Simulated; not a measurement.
This guess for ScCu is about to be relaxed.

Space group P6/mmm (No. 191). a = 4.090 Å, b = 4.090 Å, c = 4.369 Å, α = 90.00°, β = 90.00°, γ = 120.00°
| atom | site | symmetry | x | y | z |
| --- | --- | --- | --- | --- | --- |
| Sc | 2c | -6m2 | 0.3333 | 0.6667 | 0.0000 |
| Cu | 2d | -6m2 | 0.3333 | 0.6667 | 0.5000 |

Computed with DFT PBE, scalar-relativistic, plane waves, PAW. Cutoff 420 eV, Gaussian smearing, Γ-centred meshes. Cell and atoms relax first on a coarse mesh and then on a finer one. In between, the cell is made exact in the group found at 0.06 Å. In metals the finer mesh still leaves noise of several meV/atom or more. The steps can't lower the symmetry of their start. No spin polarisation in the relaxation; trial moments died out in a coarse test.

A guess keeps its type if space group and coordination stay and the shape of the cell changes little (axis ratios within about 15 %, angles within 6°); the volume may change.

Task: Will the relaxed cell still be of the starting type?

Result: It keeps its type. The symmetry stays P6/mmm (No. 191). The volume per atom grows by 51.8 %, from 15.8 to 24.0 Å³. The shortest distance goes from 2.18 Å (Sc–Cu) to 2.54 Å (Sc–Cu). The ratio c/a of the conventional cell changes by a factor of 1.02. Counting neighbours within 15 % of an atom's shortest distance, the start has Cu 5, Sc 5 and the end Cu 5, Sc 5.

The last run used a 12×12×10 mesh (in the run's order of axes) for its 4-atom cell and Gaussian smearing of 0.10 eV. A structure relaxed within its symmetry needn't be a true minimum. Another cell of ScCu relaxed alike, in Pm-3m (a cell as deposited in COD), lies 1.44 eV/atom lower, so this cell isn't the stable form at this level.

Wall-clock times, where recorded: PBE single point (2 runs, 4 atoms), 2.6 to 14 s each; PBE cell relaxation (3 runs, 2 to 4 atoms), 25 to 83 s each. They ran on one thread of AMD EPYC 7R43 (Zen 3). Launch command: `dft run input.yaml --threads 1 --pin off --max-ram 2560MiB --backend cpu --events-out ev --progress --plain --runs-dir out`. This isn't a like-for-like benchmark. The hosts were shared with other jobs. The program was a development build.
